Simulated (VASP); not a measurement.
Crystal: TlCl.

```
CELL_PARAMETERS angstrom
0.00000 3.21955 3.21955
3.21955 0.00000 3.21955
3.21955 3.21955 0.00000
ATOMIC_POSITIONS crystal
Tl 0.00000 0.00000 0.00000
Cl 0.50000 0.50000 0.50000
```

The cell comes from a database or a generator and needn't be the stable form of this composition.

| Quantity | Value |
| --- | --- |
| Program | VASP 6.6.1 |
| Task | relaxation of cell and atoms |
| Functional | revPBE |
| Potentials or basis | VASP PAW PBE potentials, release 64 (Tl_d, Cl) |
| Cutoff | 600 eV |
| k mesh | 7 × 7 × 7 |
| Occupations | fermi-dirac, width 0.05 eV |
| Spin | no spin polarisation |

At the start: pressure 2.2 GPa; volume 33.37 Å³/atom.

Question: Where does the relaxation end?

Answer: Over 4 steps the energy falls by 25.1 meV/atom and the volume is 37.53 Å³/atom (+12.5 %); space group Fm-3m (No. 225, to 0.05 Å).

Step by step:
```tsv
step	energy change (eV)	largest force (eV/Å)	pressure (GPa)	volume (Å³)
1	0.0000	0.0000	2.19	66.74
2	-0.0411	0.0000	0.82	71.25
3	-0.0496	0.0000	-0.18	76.00
4	-0.0502	0.0000	-0.02	75.07
```

Final structure:
```
Tl Cl
1.0
     0.00000    3.34816    3.34816
     3.34816    0.00000    3.34816
     3.34816    3.34816    0.00000
Tl Cl
1 1
Cartesian
  0.0000 0.0000 0.0000
  3.3482 3.3482 3.3482
```

Caveat: the PAW data sets were made with another functional, which shifts forces and pressure a little.

The revPBE cell relaxation behind this (2 atoms in its input) took 40 s of wall time on one MPI rank of AMD EPYC 9R45 (Zen 5). The command was `mpirun -np 1 vasp_std > vasp.out`. The host was shared with other jobs, which can slow a run.
